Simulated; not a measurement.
**TlF**

Method: r²SCAN, scalar-relativistic; no spin polarisation; PAW, 500 eV, Γ-centred 8×8×8 mesh, 0.05 eV Gaussian smearing. The datasets are the program's generated set soft_2.

```yaml
crystal:
  lattice:
    - [0.00000, 2.78448, 2.78802]
    - [2.77703, 0.00000, 2.78802]
    - [2.77703, 2.78448, 0.00000]
  atoms:
    - { symbol: Tl, position: [0.00000, 0.00000, 0.00000] }
    - { symbol: F, position: [0.50000, 0.50000, 0.50000] }
```

The chain of runs began from a cell as deposited in COD, expanded in volume. The relaxation changed the space group from Fmmm to I4/mmm (read at 0.02 Å), so the results may not describe the measured structure. At a tolerance of 0.15 Å the relaxed cell reads as Fm-3m. The database's entry of this formula in the relaxed cell's space group, I4/mmm, not the entry of the start, has axes of 3.804 × 3.804 × 6.120 Å and 22.14 Å³/atom (1970), the relaxed one 3.940 × 3.940 × 5.554 Å and 21.56.

Cell and atoms are those of this level's equilibrium.

The cell has space group I4/mmm (read at 0.01 Å). In it the stress is 0.10, -0.02, -0.08, 0.00, 0.00, 0.00 GPa, so the shape isn't fully relaxed, and the largest force component 0.000 eV/Å. Each change below starts from this cell, without further relaxation. Stress is in GPa, positive in compression, in the order xx, yy, zz, yz, xz, xy; energies are counted from the cell above.

Q: What stress follows from an engineering strain of 2 % in zz, atoms carried along?

A: -0.37, -0.48, -1.24, 0.00, 0.00, 0.00 GPa; the energy changes by 3.7 meV per cell. The gap on the mesh goes from 2.38 eV to 2.44 eV.
The change of the stress over the strain gives a clamped-atom stiffness of about 58 GPa for this component, a secant value that lies under the elastic constant in tension and over it in compression, by several per cent for each per cent of strain.
In a harmonic crystal the energy would rise by V(½Cε² − σ₀ε), with σ₀ the stress of the unstrained cell, = 3.5 meV, close to the run's value; the rest has the sign of the anharmonic part, which a secant stiffness overstates.

Q: All atoms and the cell are disturbed at random:
```xyz
2
Lattice="-0.0169 2.7656 2.7989 2.7654 0.0237 2.7583 2.8062 2.7656 -0.0169" Properties=species:S:1:pos:R:3 pbc="T T T"
Tl   -0.0215    0.0253    0.0161
F     2.7989    2.7521    2.7541
```
Give the energy change, the stress and the forces.

A: 1.9 meV per cell; stress 0.00, 0.69, 0.10, -0.04, 0.10, -0.05 GPa. The gap on the mesh goes from 2.38 eV to 2.31 eV.
| atom | Fx (eV/Å) | Fy | Fz |
| --- | --- | --- | --- |
| Tl1 | 0.007 | -0.017 | -0.005 |
| F2 | -0.007 | 0.017 | 0.005 |

1 move too small to change the energy by 0.15 meV is left out.

Kohn–Sham gaps of semilocal functionals lie under measured ones, often by a third or more. These numbers lack spin–orbit coupling.

Time and hardware: 3 timed runs behind this (r2SCAN single point; inputs of 2 atoms) needed 1 to 6.4 s of wall time each, on 4 threads of AMD EPYC 9R45 (Zen 5). Launch command: `dft run input.yaml --threads 4 --pin off --max-ram 7168MiB --backend cpu --events-out ev --progress --plain --runs-dir out`. The hosts were shared, so the times are rough. The program was a development build.
